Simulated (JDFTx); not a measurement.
# CaS (Oldhamite) under changes of volume

One of the cells (22.979 Å³/atom); the others are scaled copies at fixed shape and fractional positions:

```
Ca S
1.0
     0.00000    2.84300    2.84300
     2.84300    0.00000    2.84300
     2.84300    2.84300    0.00000
Ca S
1 1
Direct
  0.00000 0.00000 0.00000
  0.50000 0.50000 0.50000
```

| Item | Value |
| --- | --- |
| Program | JDFTx 1.7.0 (patched build) |
| Functional | LDA |
| Potentials or basis | PseudoDojo-SR-LDA-0.4.1-standard with smoothed tails |
| Cutoff | 980 eV |
| Density cutoff | 7837 eV |
| k mesh | 8 × 8 × 8 |
| Occupations | fermi-dirac, width 0.05 eV |
| Spin | no spin polarisation |

```tsv
volume (Å³/atom)	energy over the lowest point (meV/atom)	pressure (GPa)	gap on the mesh (eV)
21.600	0.00	-0.3	1.98
22.060	2.77	-1.6	2.04
22.519	9.17	-2.8	2.09
22.979	18.84	-3.9	2.14
23.439	31.41	-4.9	2.19
23.898	46.61	-5.7	2.23
24.358	?	?	?
```

**Question.** What does the run at 24.358 Å³/atom give?

**Answer.** Energy over the lowest point 64.14 meV/atom; pressure -6.5 GPa; gap on the mesh 2.27 eV.

Worked out: A Birch-Murnaghan fit of order 3 (a polynomial in V^(-2/3)) to the other rows has its minimum at 21.51 Å³/atom, just outside them, with B0 = V·E''(V) = 67 GPa and B' = 4.1. It gives 64.18 meV/atom at 24.358 Å³/atom, against the run's 64.14, and -dE/dV = -6.5 GPa, against -6.5. A straight line through the other rows of the gap, of slope 2.47 eV per unit of ln V, extrapolates to 2.28 eV, against the run's 2.27.

Energies are extrapolated to zero smearing.

A mesh can miss the band edges.

Cost: 7 timed runs behind this (LDA equation of state; inputs of 2 atoms) needed 68 to 77 s of wall time each (median 72 s), on 2 threads of Arm Neoverse V1. Launch command: `jdftx -c 2 -i CaS.in -o CaS.out`. The hosts were shared with other jobs.
